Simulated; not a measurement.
## BP: the effect of functional

Crystal: BP.

```
P B
1.0
     3.23027    0.00000    0.00000
    -1.61514    2.79750    0.00000
     0.00000    0.00000    5.35969
P B
2 2
Direct
  0.33333 0.66667 0.37459
  0.66667 0.33333 0.87459
  0.33333 0.66667 0.00041
  0.66667 0.33333 0.50041
```

Measurements of this composition are mostly on another form, of space group No. 216.

The cell isn't the ideal one: volume scaled by 1.04.

Alike in all runs:

```yaml
Program: an electronic-structure code
Task: single point
Potentials_or_basis: all-electron LAPW, scalar-relativistic
Basis_error_allowed: 0.002 eV/atom
k_mesh: 10 × 10 × 5
Occupations: fermi-dirac, width 0.05 eV
Spin: no spin polarisation
```

| functional | cutoff | gap on the mesh (eV) | pressure (GPa) | largest force (eV/Å) |
| --- | --- | --- | --- | --- |
| LDA | 250 eV (chosen from the basis error) | 1.17 | -10.5 | 0.03 |
| PBEsol | 248 eV (chosen from the basis error) | 1.12 | -7.5 | 0.02 |
| r2SCAN | 248 eV (chosen from the basis error) | ? | ? | ? |

Task: What does the run with functional r2SCAN give?

Result: gap on the mesh 1.42 eV; pressure -5.8 GPa; largest force 0.02 eV/Å.

Caveats: an odd mesh through Γ misses points on the zone boundary, where band edges often lie.

Wall time of the runs with 4 atoms in the input: LDA single point, 8.3 s; PBEsol single point, 8.4 s; r2SCAN single point, 9.5 s. They ran on 2 threads of Arm Neoverse V1. Launch command: `dft run input.yaml --threads 2 --pin off --max-ram 6144MiB --backend cpu --events-out ev --progress --plain --runs-dir out`. This isn't a like-for-like benchmark. The hosts were shared, and the program was a development build.
